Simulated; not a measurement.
Runs of the program on KBr. The structure is cubic, space group Fm-3m (No. 225). Conventional cell: a = 6.600 Å, b = 6.600 Å, c = 6.600 Å, α = 90.00°, β = 90.00°, γ = 90.00°. Br (site symmetry m-3m) has 6 K at 3.30 Å as nearest neighbours. Around K (site symmetry m-3m) lie 6 Br at 3.30 Å.

```tsv
task	level	cell	gap on the mesh (eV)	pressure (GPa)	relaxed volume (Å³/atom)
relaxation of cell and atoms	PBE	relaxed	4.32	0.0	37.61
relaxation of the atoms	PBE	atoms relaxed	4.44	0.7	-
relaxation of cell and atoms	PBEsol	relaxed	(c)	0.0	(a)
relaxation of the atoms	PBE	atoms relaxed from: strained by -1 %	4.46	0.9	-
relaxation of cell and atoms	RPBE	relaxed	(b)	0.0	41.43
```

Alike in all rows: potentials or basis built-in PAW; no spin polarisation; k mesh 7 × 7 × 7; cutoff (eV) 420; smearing fermi-dirac 0.05 eV.

Estimate the missing entries.

(a) 35.11; (b) 4.40; (c) 4.34.

Caveats: odd divisions of the mesh miss points on the zone boundary, where band edges often lie, so the gap on the mesh can be too wide; the plane-wave basis is chosen anew once the cell has moved, so the energies of steps on either side of that aren't comparable (some runs); the relaxation stopped at its first step, so nothing moved (some runs); the thresholds are loose for stress (some runs); the PAW data sets come from PBE, with cores solved anew for the run's functional, which leaves a small shift of forces and pressure (some runs); the volume moved by over 15 % (some runs).

A k mesh can miss the band edges, and the runs leave out spin-orbit coupling on Br.

Wall times with 2 atoms in the input: PBE relaxation (2 runs), 0.47 to 0.72 s each; PBEsol cell relaxation, 1.5 s; PBE cell relaxation, 1.6 s; RPBE cell relaxation, 2.1 s. They ran on 2 threads of Intel Xeon 6975P-C (Granite Rapids). Launch command: `dft run input.yaml --threads 2 --pin off --max-ram 5632MiB --backend cpu --events-out ev --progress --plain --runs-dir out`. The times give a sense of scale, and aren't a controlled comparison. The hosts were shared, and the program was a development build.
